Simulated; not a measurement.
Run this with the program, Python API and show what comes out.

Script `gete2pb.py`:
```python
"""Write the input file for GeTe2Pb without running it."""

import dft as az
from ase import Atoms

XC = "r2scan"
ECUT = 650
MESH = (4, 4, 3)
SMEARING = "Fixed"

atoms = Atoms(
    ["Ge", "Te", "Te", "Pb"],
    scaled_positions=[
        (0.0, 0.0, 0.0),
        (0.0, 0.0, 0.5),
        (0.5, 0.5, 0.0),
        (0.5, 0.5, 0.5),
    ],
    cell=[
        (4.48161, 0.0, 0.0),
        (0.0, 4.48161, 0.0),
        (0.0, 0.0, 6.34196),
    ],
    pbc=True,
)
crystal = az.Crystal.from_ase(atoms)

model = (
    crystal.calculation()
    .functional(XC)
    .basis(ECUT)
    .kpoints(*MESH, center="gamma")
    .occupations(SMEARING)
    .forces()
    .stress()
)
print(model.to_yaml(atoms="all"))
```

Running `python gete2pb.py` prints:
```text
crystal:
  lattice:
    - [4.48161, 0.0, 0.0]
    - [0.0, 4.48161, 0.0]
    - [0.0, 0.0, 6.34196]
  atoms:
    - { symbol: Ge, position: [0.0, 0.0, 0.0] }
    - { symbol: Te, position: [0.0, 0.0, 0.5] }
    - { symbol: Te, position: [0.5, 0.5, 0.0] }
    - { symbol: Pb, position: [0.5, 0.5, 0.5] }
basis:
  ecutwfc: 650.0
kpoints:
  mp_grid:
    grid: [4, 4, 3]
    shift: [0.0, 0.0, 0.0]
hamiltonian:
  xc: r2scan
scf:
  occupations:
    method: fixed
output:
  forces: true
  stress: true
```

The input is only written out: it wasn't run, and its settings aren't tested. The structure comes from a database and needn't be a stable phase.

Cost: the run behind this (4 atoms in its input) took 0.8 s of wall time on one thread of AMD EPYC 7R13 (Zen 3). The host was shared, so the time is rough. The program was a development build.
